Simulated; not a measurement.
# ZrO2: ⁹¹Zr nuclear quadrupole resonance

Cell: a Materials Project structure (computed, not necessarily an observed phase), atoms as given.

```
Zr O
1.0
     5.28340    0.00000    0.00000
     0.00000    5.07467    0.00000
     0.00000    0.00000    5.10111
Zr O
4 8
Direct
  0.03027 0.73354 0.74906
  0.53027 0.26646 0.74906
  0.96973 0.26646 0.24906
  0.46973 0.73354 0.24906
  0.22988 0.46330 0.50084
  0.36503 0.93264 0.60611
  0.86503 0.06736 0.60611
  0.72988 0.53670 0.50084
  0.13497 0.93264 0.10611
  0.77012 0.53670 0.00084
  0.63497 0.06736 0.10611
  0.27012 0.46330 0.00084
```

Atoms are numbered from 1 in the order listed; like atoms form one site, named after its first atom.

Method: Kohn–Sham DFT, PBE, plane waves and PAW (field gradients read without the response of the frozen cores, which leaves them typically 4 to 6 % off), scalar-relativistic, 420 eV cutoff, Γ-centred 4×4×4 k-points, Fermi–Dirac smearing 0.02 eV.

⁹¹Zr: I = 5/2, Q = -176.0 mb (year-2017 value). Static lattice, zero field.

(1) At which frequencies do the ⁹¹Zr NQR lines lie?

Results:

(1) For I = 5/2 and η = 0 the lines are 3|C_Q|/20 and twice that; η pulls their ratio below 2. At large η the states mix, and weaker lines appear at sums of the main ones; lines under 5 % of the strongest are left out.

```tsv
site	atoms	V_zz (10²¹ V/m²)	C_Q (MHz)	η	line frequencies (MHz)
Zr	1, 2, 3, 4	-4.06	17.3	0.86	4.15, 4.67, 8.82
```

Without spin–orbit coupling (the program notes it for Zr) the gradients can shift by some per cent, and by up to a factor of two, as the program warns.

Timing: the run behind this (12 atoms in its input) took 6.3 s of wall time on one thread of AMD EPYC 9R45 (Zen 5), with a peak memory of 0.5 GiB. Launch command: `dft run input.yaml --threads 1 --pin off --max-ram 3072MiB --backend cpu --events-out ev --progress --plain --runs-dir out`. The host was shared with other jobs. The program was a development build.
